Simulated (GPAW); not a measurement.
CuCl:

```
CELL_PARAMETERS angstrom
1.91716 1.10687 3.06856
-1.91716 1.10687 3.06856
0.00000 -2.21374 3.06856
ATOMIC_POSITIONS crystal
Cu 0.98729 0.98729 0.98729
Cl 0.24571 0.24571 0.24571
```

The cell is a database's computed one.

Base run:

```yaml
Program: GPAW 26.7.0
Functional: PBE
Potentials_or_basis: GPAW PAW data sets (gpaw-data 1.2.1)
Cutoff: 500 eV
Basis: pw
k_mesh: 7 × 7 × 7
Occupations: fermi-dirac, width 0.001 eV
Spin: no spin polarisation
Hubbard_terms: Cu d U = 6.0 eV
```

Its results: band gap on the k mesh 1.81 eV, direct.

The run is repeated on the same cell with these changes: occupations from fermi-dirac, width 0.001 eV to fermi-dirac, width 0.05 eV; hubbard terms from Cu d U = 6.0 eV to none. What comes out?

Band gap on the k mesh 0.54 eV, direct.

Caveats: the long-wavelength limit can be off by several per cent where d states take part (some runs); response on these states lacks terms of the Hamiltonian (some runs); an odd mesh through Γ misses points on the zone boundary, where band edges often lie (some runs).

Cost: of two timed runs behind this (inputs of 2 atoms), the shorter needed 38 s of wall time and the longer 5.5 min, on one thread of Intel Xeon at 2.5 GHz (Skylake/Cascade Lake). Among them: PBE single point, 38 s. The hosts were shared with other jobs.
